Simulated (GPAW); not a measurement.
A run of GPAW 26.7.0 is set up as follows.

Contents of run.py:

```python
from ase import Atoms
from ase.filters import FrechetCellFilter
from ase.io import write
from ase.optimize import BFGS
from ase.units import GPa
from gpaw import GPAW, PW, setup_paths

setup_paths.insert(0, '.')

atoms = Atoms(['Rh', 'Al'],
              cell=[[2.97732247, 0.0, 0.0],
                    [0.0, 2.97732247, 0.0],
                    [0.0, 0.0, 2.97732247]],
              scaled_positions=[[0.5, 0.5, 0.5],
                                [0.0, 0.0, 0.0]],
              pbc=True)

calc = GPAW(mode=PW(600),
            xc='PBEsol',
            kpts={'size': (9, 9, 9), 'gamma': True},
            occupations={'name': 'fermi-dirac', 'width': 0.05},
            nbands=19,
            convergence={'density': 1e-05, 'forces': 0.0001},
            maxiter=150,
            txt='gpaw.txt')
atoms.calc = calc
opt = BFGS(FrechetCellFilter(atoms, scalar_pressure=30 * GPa), trajectory='relax.traj', logfile='-')
done = opt.run(fmax=0.02, steps=60)
calc.write('gs.gpw')
write('result.traj', atoms)
print('Converged:', done)
print('Cell:', atoms.cell.cellpar().round(4))
print('Volume:', round(atoms.get_volume(), 4))
print(atoms.get_scaled_positions().round(5))
```

Potentials or basis: PAW data sets generated in the run's folder for this functional, pw.

The run is started by

```console
$ gpaw-setup -f PBEsol Al Rh
$ OMP_NUM_THREADS=1 python run.py
```

Estimate the band gap on the k mesh.

none (metal or under the smearing width).

Predict the relaxed volume.

11.85 Å³/atom.

Predict the relaxed cell.

a = 2.872 Å, b = 2.872 Å, c = 2.872 Å, α = 90.00°, β = 90.00°, γ = 90.00°.

Predict the space group after relaxing (to 0.05 Å).

Pm-3m (No. 221).

Step by step:
| step | energy change (eV) | largest force (eV/Å) | pressure (GPa) | volume (Å³) |
| --- | --- | --- | --- | --- |
| 1 | 0.0000 | 0.0000 | 0.72 | 26.39 |
| 2 | 0.0546 | 0.0000 | 13.02 | 25.06 |
| 3 | 0.2670 | 0.0000 | 32.27 | 23.53 |
| 4 | 0.2347 | 0.0000 | 29.87 | 23.69 |

Caveat: the real-space grid changes only in steps as the cell moves.

Timing: the PBEsol cell relaxation behind this (2 atoms in its input) needed 44 s of wall time on one thread of Arm Neoverse V2. The host was shared with other jobs.
